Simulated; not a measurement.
Input and command of a calculation (plane waves; scalar-relativistic PAW potentials unless the input names others):

```yaml
crystal:
  lattice:
    - [3.0740579786, 0.0, 0.0]
    - [0.0, 5.1989563869, 0.0]
    - [0.0, 0.0, 5.028950697]
  atoms:
    - { symbol: Sn, position: [0.0, 0.231909, 0.513144] }
    - { symbol: Sn, position: [0.5, 0.768091, 0.013144] }
    - { symbol: O, position: [0.0, 0.89125, 0.736857] }
    - { symbol: O, position: [0.5, 0.10875, 0.236857] }
basis:
  ecutwfc: "400 K"
kpoints:
  mp_grid: { grid: [10, 6, 8] }
hamiltonian:
  xc: lda
scf:
  occupations: { method: gaussian, width: 0.05 }
  max_iter: 50
output:
  forces: true
  eigenvalues: true
  stress: true
```

```bash
dft run input.yaml --threads 1 --pin off --max-ram 2560MiB --backend cpu --events-out ev --progress --plain --runs-dir out
```

**Question.** Will this input run?

**Answer.** The program refuses it, because of a cutoff in the wrong unit (basis.ecutwfc: 420 → "400 K"). With the sound run's settings it is accepted.

Abridged log:
```
Error: inconsistent input (basis.ecutwfc, kpoints): the smallest per-k basis holds n_pw = 0 plane waves (k-point 1, counted from 0 among those solved) but the deck needs at least 21 band(s) per channel, and no run solves more bands than the smallest per-k basis has plane waves; raise basis.ecutwfc until the smallest per-k basis, which caps the automatic band count, holds at least 21 plane waves
```